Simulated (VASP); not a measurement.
Input of a VASP 6.6.1 run:

File INCAR:

```
SYSTEM = ZrO2
  PREC = Accurate
  ENCUT = 520
  EDIFF = 1E-6
  ISMEAR = 0
  SIGMA = 0.02
  LREAL = .False.
  LASPH = .True.
  NELM = 100
  ALGO = Fast
  ISIF = 2
  LWAVE = .False.
  LCHARG = .True.
  GGA = CA
  LELF = .True.
  LVHAR = .True.
  NBANDS = 60
```

File KPOINTS:

```
Automatic mesh
0
Gamma
  4 6 6
  0 0 0
```

File POSCAR:

```
ZrO2
1.0
    5.2131299337      0.0000000000      0.0000000000
    0.0000000000      5.0152156215      0.0000000000
    0.0000000000      0.0000000000      5.0300278638
Zr O
4 8
Direct
    0.9684729013      0.7322401374      0.7534228669
    0.0315270987      0.2677598626      0.2534228669
    0.4684729013      0.2677598626      0.7534228669
    0.5315270987      0.7322401374      0.2534228669
    0.6320266249      0.9282901982      0.8902215022
    0.3679733751      0.0717098018      0.3902215022
    0.1320266249      0.0717098018      0.8902215022
    0.8679733751      0.9282901982      0.3902215022
    0.7657382302      0.4605519398      0.0003556309
    0.2342617698      0.5394480602      0.5003556309
    0.2657382302      0.5394480602      0.0003556309
    0.7342617698      0.4605519398      0.5003556309
```

Potentials or basis: VASP PAW LDA potentials, release 64 (Zr_sv, O).

The run is started by

```bash
$ cat potpaw_LDA.64/Zr_sv/POTCAR potpaw_LDA.64/O/POTCAR > POTCAR
$ mpirun -np 1 vasp_std > vasp.out
```

(1) What does it give for the pressure?

(2) Estimate the largest force.

Results:

(1) 0.9 GPa.

(2) 0.018 eV/Å.

The LDA single point behind this (12 atoms in its input) took 7.4 min on one MPI rank of AMD EPYC 9R45 (Zen 5). The host was shared with other jobs, which can slow a run.
